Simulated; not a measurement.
**Ca$_{2}$AsI: stiffness from a series of strains**

```xyz
4
Lattice="2.1985 1.2693 7.4300 -2.1985 1.2693 7.4300 0.0000 -2.5386 7.4300" Properties=species:S:1:pos:R:3 pbc="T T T"
Ca    0.0000    0.0000    5.1557
Ca    0.0000    0.0000   17.1343
As    0.0000    0.0000   11.1450
I     0.0000    0.0000    0.0000
```

Atoms are numbered in the order listed.

The cell is COD entry 1538039, as deposited and not checked against the literature; nothing was relaxed.

No spin–orbit coupling, which matters for the heavy atoms here.

Method: DFT, PBEsol, all-electron LAPW, scalar-relativistic.

Sampling and basis: a Γ-centred 7×7×7 k mesh, Fermi–Dirac smearing of 0.03 eV, basis error target 1 meV/atom, no spin polarisation.

The strain is applied along the Cartesian axes of the cell as listed (the other components stay zero). Fractional coordinates are held (clamped ions).

σ is the change of stress from the unstrained cell, whose pressure is -1.42 GPa (positive in compression); in σ tension is positive, so slopes are stress–strain coefficients at that pressure.

Only quantities that a quadratic follows smoothly over the whole series are listed; rougher ones are left out.

```csv
εzz,σzz (GPa),σxx (GPa)
-0.0200,-1.09,-0.40
-0.0100,-0.54,-0.19
0.0000,0.00,0.00
0.0200,1.03,0.34
```

(1) Fit the series and read off the stiffness at zero strain.

(2) One run, at εzz = 0.0100, is withheld. Predict its row.

Answers

(1) Least-squares fits y = p0 + p1 x + p2 x² to the rows give σzz (GPa): p1 = 53, p2 = -73; σxx (GPa): p1 = 18.5, p2 = -77. So C33 = 53 GPa and C13 = 18 GPa, for these axes.

(2) The fits give 0.52, 0.18; the run gave 0.52, 0.18.

Timing: 5 timed runs behind this (inputs of 4 atoms) took 37 to 74 s of wall time each (median 38 s), on one thread of Arm Neoverse V1 or Arm Neoverse V2. Launch command: `dft run input.yaml --threads 1 --pin off --max-ram 4096MiB --backend cpu --events-out ev --progress --plain --runs-dir out`. The hosts were shared, and the program was a development build.
